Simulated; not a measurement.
Take a crystal in which Hf has been replaced by Pt on all its sites, with the cell rescaled by a rough guess (in some cases also distorted within its space group) and nothing relaxed:

```
CELL_PARAMETERS angstrom
2.72092 0.00000 0.00000
0.00000 2.72092 0.00000
0.00000 0.00000 2.72092
ATOMIC_POSITIONS crystal
Pt 0.00000 0.00000 0.00000
H 0.00000 0.50000 0.50000
H 0.50000 0.00000 0.50000
H 0.50000 0.50000 0.00000
```

All numbers below come from DFT PBE, scalar-relativistic, plane waves, PAW.

Settings: cutoff 420 eV, Γ-centred mesh 16×16×16 on the computed 4-atom cell, Gaussian smearing of 0.10 eV; no spin polarisation.

Q: What pressure does the cell carry?

A: The pressure is 82.7 GPa (positive in compression), so the cell would expand.

Q: Is it a metal on this mesh?

A: Yes, a band crosses the Fermi level.

Q: What is its energy against the elements in their standard states?

A: +0.816 eV/atom at this unrelaxed geometry, with the elements in the same functional.

Spin-orbit coupling is left out, which matters for the bands of heavy elements.

Run times: 3 timed runs behind this needed 2.2 to 4.2 s of wall time each, on one thread (processor not recorded). Of these: PBE single point, 2.2 s. The program was a development build.
